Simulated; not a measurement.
# Property card for HgF

Theory: DFT PBE+D3(BJ), scalar-relativistic, plane waves, PAW.

Settings: cutoff 420 eV, Γ-centred mesh 10×10×10 on the computed 4-atom cell, Gaussian smearing of 0.02 eV; no spin polarisation.

The structure is relaxed at this level of theory with its symmetry kept. Whether it is the stable form of this composition wasn't checked.

```
CELL_PARAMETERS angstrom
-1.87475 1.87475 5.47225
1.87475 -1.87475 5.47225
1.87475 1.87475 -5.47225
ATOMIC_POSITIONS crystal
Hg 0.11647 0.11647 0.00000
Hg 0.88353 0.88353 0.00000
F 0.31335 0.31335 0.00000
F 0.68665 0.68665 0.00000
```

* Space group: I4/mmm (No. 139)
* Volume per atom: 19.23 Å³
* Kohn–Sham band gap: 1.73 eV, indirect from (-0.104, 0.104, -0.500) to M
* Löwdin character of the top 1 eV of the valence band: Hg 6s 46 %, F 2p 42 %, unprojected 4 %
* Löwdin character of the lowest 1 eV of the conduction band: Hg 6s 66 %, F 2p 19 %, Hg 5d 10 %
* Electron masses at the edge by Cartesian direction of the standard setting (m_e; degenerate bands sorted by energy; no spin-orbit coupling): x: 1.1; y: 1.1; z: 0.19
* Hole masses at the edge by Cartesian direction of the standard setting (m_e; degenerate bands sorted by energy; no spin-orbit coupling): x: 2.0; y: 2.0; z: 4.3
* Bulk modulus: 28.1 GPa
* Its pressure derivative: 7.1
* Electronic dielectric constant xx, yy, zz of the standard setting (independent particles): 4.3, 4.3, 7.0
* Bader charges (e): Hg (2 in the cell) 0.68, F (2 in the cell) -0.68

Spin-orbit coupling is left out, which matters for the bands of heavy elements.

Timing: 12 of the runs behind this (inputs of 4 atoms) took 12 s to 5.1 min of wall time each (median 70 s), on one thread of Arm Neoverse V1. For example: PBE+D3(BJ) fixed-volume relaxation (7 runs), 60 s to 1.8 min each; PBE+D3(BJ) single point, 76 s; PBE+D3(BJ) cell relaxation, 93 s. This isn't a like-for-like benchmark. The hosts were shared, and the program was a development build.
